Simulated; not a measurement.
**LiBr: a tetragonal deformation path**

The task here is to estimate one member of a computed series from the others.

The COD entry's cell or inner coordinates are ideal or old and differ from later refinements, so a difference from it is no clean test against experiment.

Program: an electronic-structure code. Level of theory: DFT LDA, scalar-relativistic, plane waves, PAW. These are calculated values, not measurements.

**The starting structure**

It takes space group Fm-3m (No. 225, cubic). Conventional cell: a = 5.489 Å, b = 5.489 Å, c = 5.489 Å, α = 90.00°, β = 90.00°, γ = 90.00°. Li (site symmetry m-3m) is surrounded by 6 Br at 2.74 Å. Br (site symmetry m-3m) is surrounded by 6 Li at 2.74 Å.

As a file:

```cif
data_structure
_symmetry_space_group_name_H-M 'Fm-3m'
_symmetry_Int_Tables_number 225
_cell_length_a 5.4890
_cell_length_b 5.4890
_cell_length_c 5.4890
_cell_angle_alpha 90.000
_cell_angle_beta 90.000
_cell_angle_gamma 90.000
_cell_volume 165.38
loop_
_atom_site_label
_atom_site_type_symbol
_atom_site_symmetry_multiplicity
_atom_site_Wyckoff_symbol
_atom_site_fract_x
_atom_site_fract_y
_atom_site_fract_z
_atom_site_occupancy
Li1 Li 4 a 0.00000 0.00000 0.00000 1
Br1 Br 4 b 0.50000 0.00000 0.00000 1
```

Source of the structure: the Crystallography Open Database.

The first run:

input.yaml

```yaml
crystal:
  lattice:
    - [0.0, 2.7445, 2.7445]
    - [2.7445, 0.0, 2.7445]
    - [2.7445, 2.7445, 0.0]
  atoms:
    - { symbol: Li, position: [0.0, 0.0, 0.0] }
    - { symbol: Br, position: [0.5, 0.5, 0.5] }
basis:
  ecutwfc: 420
kpoints:
  mp_grid: { grid: [6, 6, 6] }
hamiltonian:
  xc: lda
scf:
  occupations: { method: gaussian, width: 0.1 }
output:
  forces: true
  stress: true
  eigenvalues: true
```

Started as:

```sh
> dft run input.yaml --threads 1 --pin off --max-ram 1228MiB --backend cpu --events-out ev --progress --plain --runs-dir out
```

Steps of the session up to this table: Probe: one point at the start; The undisturbed cell; ρ = 0.707; Point ρ = 1.414; At ρ = 0.850; ρ = 1.200; ρ = 0.780; Point ρ = 1.300; At ρ = 0.920; Point ρ = 1.100; ρ = 0.650; Point ρ = 1.500; At ρ = 0.960; At ρ = 1.050.

One of the session's tables, all rows but one given; the rest of the session is left out.

Collected from the runs (energy zero: the undisturbed cell):

```
    ρ  ΔE (meV/atom)  pressure (GPa)  gap on the mesh (eV)
0.650          414.2             9.7                  4.50
0.707          221.5             4.9                  4.50
0.780           91.5             1.0                  4.49
0.850           32.8            -1.2                  4.53
0.920            7.5            -2.3                  4.59
0.960            1.7            -2.6                  4.63
1.000            0.0            -2.7                  4.67
1.050            2.2            -2.5                  4.60
1.100              ?               ?                     ?
1.200           28.5            -1.1                  4.62
1.300           60.0             0.5                  4.53
1.414          110.3             2.8                  4.33
1.500          159.3             4.8                  4.15
```

Q: Estimate the row for ρ = 1.100 from the others.

Worked estimate for «ΔE (meV/atom)». A straight line through the neighbours (1.050, 2.2) and (1.200, 28.5) gives 2.2 + (28.5 − 2.2) × (1.100 − 1.050) / (1.200 − 1.050) = 11.0; a parabola fitted to 4 rows on both sides gives 8.2.

As computed: ΔE (meV/atom): 8.0; pressure (GPa): -2.2; gap on the mesh (eV): 4.57. In «ΔE (meV/atom)» the line misses by +3.0 and the parabola by +0.2.

Cost: 14 of the runs behind this (LDA single point; inputs of 2 atoms) took 0.95 to 2.1 s of wall time each (median 2 s), on one thread (processor not recorded). The program was a development build.
